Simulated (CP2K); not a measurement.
Crystal: BaC2.

```
CELL_PARAMETERS angstrom
4.78754 0.00000 0.00000
0.73076 4.73144 0.00000
-2.75915 -2.36572 3.11625
ATOMIC_POSITIONS crystal
Ba 0.00000 0.00000 0.00000
C 0.41299 0.41299 0.00000
C 0.58701 0.58701 0.00000
```

The cell comes from a database or a generator and needn't be the stable form of this composition.

Base run:

- Program: CP2K 2026.2
- Functional: SCAN
- Potentials or basis: POTENTIAL_UZH Ba GTH-SCAN-q10, C GTH-SCAN-q4; TZVP-MOLOPT-SCAN-GTH basis
- Density cutoff: 9184 eV
- k mesh: 9 × 9 × 9
- Occupations: fermi-dirac, width 0.01 eV
- Spin: no spin polarisation

Its results: band gap on the k mesh 2.00 eV, indirect (least direct gap 2.69 eV); pressure -0.9 GPa; largest force 0.861 eV/Å.

**Question.** The run is repeated on the same cell with these changes: functional from SCAN to TASK; eps_default from 1.0E-9 to 1.0E-10. What comes out?

**Answer.** Band gap on the k mesh 2.62 eV, indirect (least direct gap 3.36 eV); pressure 5.3 GPa; largest force 1.396 eV/Å.

Caveats: spin-orbit coupling is left out, which moves the levels of the heavy elements; the basis of atomic orbitals isn't converged, which shifts pressures, moduli and gaps; the potentials were made for another functional, which shifts forces and pressure (some runs).

A k mesh can miss the band edges.

Wall times with 3 atoms in the input: TASK band structure, 96 s; SCAN band structure, 97 s. They ran on one thread of Arm Neoverse V2. Launch command: `OMP_NUM_THREADS=1 cp2k.psmp -i bac2_bands.inp -o bac2_bands.out`. Each time covers all that its run computed. The hosts were shared with other jobs, which can slow a run.
